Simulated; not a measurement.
Method: DFT PBE, scalar-relativistic, plane waves, PAW. All cells share a 420 eV cutoff and Γ-centred k meshes spaced at most 0.3 Å⁻¹ (0.19 for metals, 2π included).

Temperature and zero-point effects are left out. Larger cells and other orderings weren't all tried, so the list isn't exhaustive. For metals, differences of a few meV/atom aren't resolved. No run is spin-polarised.

6 distinct structures were compared, and only named types are asked about.

(1) Which is lower for MgH₂, the anatase or the fluorite structure, and by how much?

(2) Which is lower for MgH₂, the cubic Laves (C15) or the fluorite structure, and by how much?

(3) Which is lower for MgH₂, the anatase or the cubic Laves (C15) structure, and by how much?

Answers

(1) The anatase structure, by 79 meV/atom. It takes 11.4 Å³/atom against 9.0.

(2) The fluorite structure, by 789 meV/atom. It takes 9.0 Å³/atom against 8.7.

(3) The anatase structure, by 868 meV/atom. It takes 11.4 Å³/atom against 8.7.

Time and hardware: 9 of the runs behind this (inputs of 2 to 12 atoms) needed 4.8 to 94 s of wall time each (median 9.1 s), on one thread of various Arm Neoverse and Intel Xeon processors (where recorded). Some hosts were shared, so the times are rough. The program was a development build.
